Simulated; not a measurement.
Density of states of BiTe₃ (R3m, a = 4.185 Å, b = 4.185 Å, c = 24.909 Å, α = 90.00°, β = 90.00°, γ = 120.00°), in states per eV and primitive cell, averaged over bins of 0.3 eV. Computed with DFT PBEsol, scalar-relativistic, plane waves, PAW.

Cutoff 420 eV; k points 12×12×12 on the computed 4-atom cell (Γ-centred); Gaussian smearing, width 0.10 eV; no spin polarisation.

The cell is relaxed at this level. The states (both spins) are summed by tetrahedra on a 18×18×18 mesh at the self-consistent density. Energies are bin centres; the table starts no lower than −8 eV and ends at 6 eV, or lower where the solved bands end.

It is a metal at this level.

```tsv
E − E_F (eV)	total	Te 5p	Bi 6p	Te 5s	Bi 6s
-5.60	0.66	0.48	0.17	0.01	0.00
-5.30	1.82	1.34	0.44	0.03	0.00
-5.00	2.83	2.19	0.57	0.04	0.01
-4.70	2.21	1.73	0.39	0.05	0.02
-4.40	2.95	2.40	0.42	0.07	0.04
-4.10	2.72	2.15	0.43	0.09	0.04
-3.80	3.27	2.53	0.57	0.11	0.04
-3.50	3.03	2.29	0.58	0.11	0.04
-3.20	3.37	2.56	0.63	0.12	0.04
-2.90	2.90	2.23	0.50	0.11	0.04
-2.60	2.89	2.24	0.47	0.10	0.04
-2.30	3.23	2.54	0.47	0.11	0.05
-2.00	3.10	2.50	0.39	0.11	0.06
-1.70	2.65	2.14	0.31	0.10	0.06
-1.40	2.28	1.79	0.33	0.08	0.05
-1.10	2.38	1.74	0.46	0.09	0.04
-0.80	2.08	1.44	0.46	0.10	0.02
-0.50	2.63	1.87	0.55	0.11	0.03
-0.20	2.62	1.93	0.50	0.09	0.03
0.10	2.85	2.22	0.42	0.09	0.04
0.40	3.04	2.48	0.33	0.08	0.04
0.70	2.94	2.43	0.26	0.08	0.04
1.00	1.46	1.27	0.09	0.04	0.02
1.30	0.09	0.08	0.00	0.00	0.00
1.60	0.58	0.18	0.35	0.01	0.00
1.90	2.47	0.95	1.27	0.05	0.00
2.20	4.26	1.89	1.90	0.10	0.01
2.50	4.27	2.04	1.66	0.07	0.01
2.80	3.95	1.94	1.35	0.05	0.00
3.10	3.24	1.70	1.11	0.02	0.00
3.40	1.33	0.67	0.39	0.01	0.00
3.70	1.16	0.26	0.14	0.00	0.00
4.00	1.86	0.22	0.11	0.00	0.00
4.30	1.57	0.09	0.04	0.00	0.00
4.60	1.13	0.04	0.02	0.00	0.00
4.90	1.07	0.03	0.02	0.00	0.00
5.20	1.69	0.06	0.04	0.00	0.00
5.50	1.85	0.06	0.04	0.00	0.00
5.80	2.31	0.07	0.04	0.00	0.00
```

The columns after the total are the Löwdin projections on the occupied valence shells of the potentials. The rest of the total lies in shells that are empty in the free atom, which aren't projected, and between the atoms.

Spin-orbit coupling is left out, which matters for the bands of heavy elements.

Whether BiTe3 exists in this form wasn't checked.

Cost: 1 run of about 6.7 core-minutes, on Arm Neoverse V2 (shared hosts).